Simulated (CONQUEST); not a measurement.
Something may be wrong with this CONQUEST 1.3 calculation of SnSeS.

The input Conquest_input:

```
IO.Title SnSeS
IO.Coordinates coords.dat
IO.FractionalAtomicCoords T
IO.Iprint 2
IO.Iprint_init 1
General.NumberOfSpecies 3
General.PseudopotentialType hamann
General.DistanceUnits A
General.FunctionalType 2
General.DifferentFunctional T
AtomMove.TypeOfRun static
AtomMove.FullStress T
Grid.GridCutoff 120
DM.SolutionMethod diagon
Diag.MPMesh T
Diag.GammaCentred T
Diag.MPMeshX 4
Diag.MPMeshY 2
Diag.MPMeshZ 1
Diag.kT 0.05
minE.SCTolerance 1e-6
SC.MaxIters 75
IO.AtomChargeOutput T
SC.KerkerPreCondition T
SC.KerkerFactor 0.3
SC.LinearMixingFactor 0.3
%block ChemicalSpeciesLabel
1 78.960 Se
2 118.710 Sn
3 32.070 S
%endblock
```

coords.dat

```
    3.7602027100     0.0000000000     0.0000000000
    0.0000000000     6.5128621400     0.0000000000
    0.0000000000     0.0000000000    24.3992458050
12
  0.0000000000   0.0000000000   0.6926134500 1 T T T
  0.5000000000   0.5000000000   0.6926134500 1 T T T
  0.4999999950   0.1666666650   0.6274230420 2 T T T
  0.9999999950   0.6666666650   0.6274230420 2 T T T
  0.0000000050   0.3333333350   0.5682153100 3 T T T
  0.5000000050   0.8333333350   0.5682153100 3 T T T
  0.0000000000   0.0000000000   0.4317846900 1 T T T
  0.5000000000   0.5000000000   0.4317846900 1 T T T
  0.4999999950   0.1666666650   0.3665942820 2 T T T
  0.9999999950   0.6666666650   0.3665942820 2 T T T
  0.0000000050   0.3333333350   0.3073865500 3 T T T
  0.5000000050   0.8333333350   0.3073865500 3 T T T
```

Potentials or basis: PseudoDojo NC LDA, DZP, grid cutoff 120 Ha.

The run is started by

```bash
$ OMP_NUM_THREADS=1 Conquest
```

Output:

```text
Simulation cell dimensions:     3.7602 A  x     6.5129 A  x    24.3992 A

      Atomic coordinates (A )
         Atom         X         Y         Z  Species
            1    0.0000    0.0000   31.9349        1
            2    3.5529    6.1538   31.9349        1
            3    3.5529    2.0513   28.9292        2
            4   -0.0000    8.2050   28.9292        2
            5    0.0000    4.1025   26.1992        3
            6    3.5529   10.2563   26.1992        3
            7    0.0000    0.0000   19.9087        1
            8    3.5529    6.1538   19.9087        1
            9    3.5529    2.0513   16.9029        2
           10   -0.0000    8.2050   16.9029        2
           11    0.0000    4.1025   14.1729        3
           12    3.5529   10.2563   14.1729        3

         Monkhorst-Pack mesh:   4 x   2 x   1 gamma-centred
[... 58 lines left out ...]
          Harris-Foulkes Energy            :      -842.740073817762323 Ha
          GroundState Energy (E-(1/2)TS)   :      -843.299911263109266 Ha
          Free Energy (E-TS)               :      -843.859748708456209 Ha
          DFT Total Energy                 :      -842.649928374364208 Ha
          Total number of electrons        :       144.000041030451484
    PulayMixSC: Pulay iteration     2 residual:              0.59968E-03
          Harris-Foulkes Energy            :      -842.687312039566223 Ha
          GroundState Energy (E-(1/2)TS)   :      -843.260652863886435 Ha
          Free Energy (E-TS)               :      -843.833993688206533 Ha
          DFT Total Energy                 :      -842.675741778629003 Ha
          Total number of electrons        :       144.000184165158601
[... 35 lines left out ...]
          Total number of electrons        :       144.000141127940168
    PulayMixSC: Pulay iteration     9 residual:              0.11201E-04
          Harris-Foulkes Energy            :      -842.674610033192721 Ha
          GroundState Energy (E-(1/2)TS)   :      -843.252266511353582 Ha
          Free Energy (E-TS)               :      -843.829922989514444 Ha
          DFT Total Energy                 :      -842.674353871969856 Ha
          Total number of electrons        :       144.000140155055817
    PulayMixSC: Pulay iteration    10 residual:              0.10540E-04
          Harris-Foulkes Energy            :      -842.674607048311373 Ha
          GroundState Energy (E-(1/2)TS)   :      -843.252292602978173 Ha
          Free Energy (E-TS)               :      -843.829978157644973 Ha
          DFT Total Energy                 :      -842.674304698616425 Ha
          Total number of electrons        :       144.000130984484912
    PulayMixSC: Pulay iteration    11 residual:              0.79004E-05
          Harris-Foulkes Energy            :      -842.674626718623813 Ha
```

Problem. How did it end, and where is the flaw?

Solution. The calculation hadn't finished when its time ran out. The input holds a flaw that was put in on purpose: smearing far too wide (Diag.kT = 0.05).

The LDA-GTH single point behind this was stopped at its time limit after 2.5 min of wall time on one thread of AMD EPYC (Zen 3). The host was shared, so the time is rough.
